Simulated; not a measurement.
# AgBiS₂ (R-3m) by several functionals

All numbers come from an electronic-structure code. The values are computed, non-magnetic, and not measurements.

The cell is AgBiS₂ (R-3m) from a database of computed structures; cell and atoms were relaxed with r2SCAN. The symmetry is R-3m (No. 166, trigonal); conventional cell a = 4.029 Å, c = 19.007 Å, 22.26 Å³ an atom. Around Ag lie 6 S at 2.79 Å; around Bi lie 6 S at 2.84 Å; around S lie 3 Ag at 2.79 Å and 3 Bi at 2.84 Å.

```cif
data_structure
_symmetry_space_group_name_H-M 'R-3m:H'
_symmetry_Int_Tables_number 166
_cell_length_a 4.0287
_cell_length_b 4.0287
_cell_length_c 19.0070
_cell_angle_alpha 90.000
_cell_angle_beta 90.000
_cell_angle_gamma 120.000
_cell_volume 267.17
loop_
_atom_site_label
_atom_site_type_symbol
_atom_site_symmetry_multiplicity
_atom_site_Wyckoff_symbol
_atom_site_fract_x
_atom_site_fract_y
_atom_site_fract_z
_atom_site_occupancy
Ag1 Ag 3 b 0.33333 0.66667 0.16667 1
Bi1 Bi 3 a 0.00000 0.00000 0.00000 1
S1 S 6 c 0.00000 0.00000 0.24757 1
```

Gaps on the r2SCAN cell, each the least over its mesh and the special points:
```json
{"level": "LDA", "k mesh": "8×8×8", "gap (eV)": "0.36", "kind": "indirect", "edges": "Γ–S₀ (0.65) → T", "least direct gap (eV)": "1.13", "rough cost": "12 core-seconds"}
{"level": "PBE", "k mesh": "8×8×8", "gap (eV)": "0.50", "kind": "indirect", "edges": "Γ–S₀ (0.60) → T", "least direct gap (eV)": "1.25", "rough cost": "13 core-seconds"}
{"level": "PBE+SOC", "k mesh": "8×8×8", "gap (eV)": "0.19", "kind": "indirect", "edges": "Γ–S₀ (0.65) → Γ", "least direct gap (eV)": "0.87", "rough cost": "70 core-seconds"}
{"level": "r2SCAN", "k mesh": "8×8×8", "gap (eV)": "0.78", "kind": "indirect", "edges": "Γ–S₀ (0.65) → T", "least direct gap (eV)": "1.54", "rough cost": "30 core-seconds"}
```
PBE, PBE+SOC: smearing of 0.02 eV; the others have fixed occupations.
Wave cutoffs: 420 eV, 500 eV (r2SCAN).
Points off the special ones are mesh points or PBE's searched band edges, reused at the other levels.
Costs come from shared machines and give only the order; PBE's includes the band path. The runs had 2 threads of Arm Neoverse V2, on a shared host.

The r2SCAN gap is indirect, 0.78 eV (Γ–S₀ (0.65 of the way from Γ) to T), below the direct gap of 1.54 eV at T–H₂ (0.10 of the way from T). Spin-orbit coupling changes the PBE gap by -0.31 eV, to 0.19 eV.

For gaps to 0.1 eV, spin-orbit coupling (up to 0.38 eV here) has to be included. All these functionals give a gap of the same kind, indirect.

Only the levels marked +SOC include spin-orbit coupling.
